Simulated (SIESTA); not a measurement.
**SiO2 in SIESTA: the effect of functional**

SiO2:

```
CELL_PARAMETERS angstrom
4.23317 0.00000 0.00000
0.00000 4.23317 0.00000
0.00000 0.00000 2.69349
ATOMIC_POSITIONS crystal
Si 0.00000 0.00000 0.00000
Si 0.50000 0.50000 0.50000
O 0.80684 0.19316 0.50000
O 0.30684 0.30684 0.00000
O 0.19316 0.80684 0.50000
O 0.69316 0.69316 0.00000
```

The cell comes from a database or a generator and needn't be the stable form of this composition.

Alike in all runs:

| Quantity | Value |
| --- | --- |
| Program | SIESTA 5.4.2 |
| Task | single point |
| Potentials or basis | PseudoDojo 0.4 standard (PBE files) |
| Basis | DZP (energy shift 0.003 Ry) |
| Grid cutoff | 800 Ry |
| Energy shift | 0.003 Ry |
| k mesh | 6 × 6 × 10 |
| Occupations | fermi-dirac, width 0.05 eV |
| Spin | no spin polarisation |

| functional | gap on the mesh (eV) | pressure (GPa) | largest force (eV/Å) |
| --- | --- | --- | --- |
| vdW-DF | 5.18 | 7.6 | 0.08 |
| vdW-DF2 | 5.28 | 14.1 | 0.11 |
| optB88-vdW | 5.12 | 2.7 | 0.09 |
| vdW-DF-C09 | ? | ? | ? |
| vdW-DF-cx | 4.98 | -1.1 | 0.08 |
| VV10 | 5.02 | 6.9 | 0.12 |

What does the run with functional vdW-DF-C09 give?

gap on the mesh 4.98 eV; pressure -1.7 GPa; largest force 0.09 eV/Å.

Caveats: the potentials were made for another functional, which shifts forces and pressure; the basis of atomic orbitals isn't converged, which shifts pressures, moduli and gaps; the non-local part is tabulated coarsely and may be off by about a percent (some runs).

A k mesh can miss the band edges.

Runs at the PBE level aren't shown here.

Wall-clock times with 6 atoms in the input: VV10 single point, 2 min; optB88-vdW single point, 2.1 min; vdW-DF-cx single point, 2.1 min; vdW-DF-C09 single point, 2.1 min; vdW-DF single point, 2.2 min; vdW-DF2 single point, 2.4 min. They ran on one thread of Intel Xeon 6975P-C (Granite Rapids). The times give a sense of scale, and aren't a controlled comparison. The hosts were shared with other jobs, which can slow a run.
